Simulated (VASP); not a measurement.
TaRu in VASP: convergence with ENCUT

Input of the first run (ENCUT 200 eV); the others differ in this setting and in those tied to it:

Contents of INCAR:

```
  PREC = Accurate
  ENCUT = 200
  EDIFF = 1E-7
  ISMEAR = 1
  SIGMA = 0.1
  LREAL = False
  LASPH = True
  NELM = 80
  ALGO = Normal
  ISIF = 2
  LWAVE = False
  LCHARG = False
  GGA = PE
```

Contents of KPOINTS:

```
regular mesh
0
Gamma
  7 7 5
```

Contents of POSCAR:

```
TaRu
1.0
    1.6541220000     -2.3416130000      0.0000000000
    1.6541220000      2.3416130000      0.0000000000
    0.0000000000      0.0000000000      4.1624230000
Ta Ru
1 1
Direct
    0.4937310000      0.4989930000      0.5023040000
    0.0012380000     -0.0007520000      0.0031680000
```

Potentials or basis: VASP PAW PBE potentials, release 64 (Ta_sv_GW, Ru_sv_GW).

Run with:

```bash
$ cat potpaw_PBE.64/Ta_sv_GW/POTCAR potpaw_PBE.64/Ru_sv_GW/POTCAR > POTCAR
$ mpirun -np 1 vasp_std > vasp.out
```

The cell isn't the ideal one: atoms moved at random, drawn with an rms of 0.02 Å.

The cell comes from a database or a generator and needn't be the stable form of this composition.

Hardware: 1 thread of Intel(R) Xeon(R) 6975P-C (Granite Rapids), with other jobs on the host.

```
 ENCUT  energy less the tightest run, at zero smearing (meV/atom)  largest force (eV/Å)  SCF cycles  CPU time (s)  peak memory (GiB)
200 eV                                                   10196.94                 0.098          17            13               0.14
250 eV                                                    1120.84                 0.111          16            13               0.15
300 eV                                                      79.48                 0.097          19            17               0.16
350 eV                                                      14.65                 0.095          18            27               0.18
400 eV                                                       9.35                 0.096          18            31               0.19
450 eV                                                       4.91                 0.096          18            33                0.2
500 eV                                                       2.64                 0.095          18            34               0.23
600 eV                                                       0.33                 0.095          19            40               0.26
800 eV                                                       0.00                 0.095          19            72               0.35
```

Against the tightest run, the energy stays within 1 meV/atom from 600 eV on; the largest force stays within 0.005 eV/Å from 300 eV on. The tightest run that finished is the yardstick and may itself not be fully converged.

Spin-orbit coupling is left out, which matters for the levels of Ta.
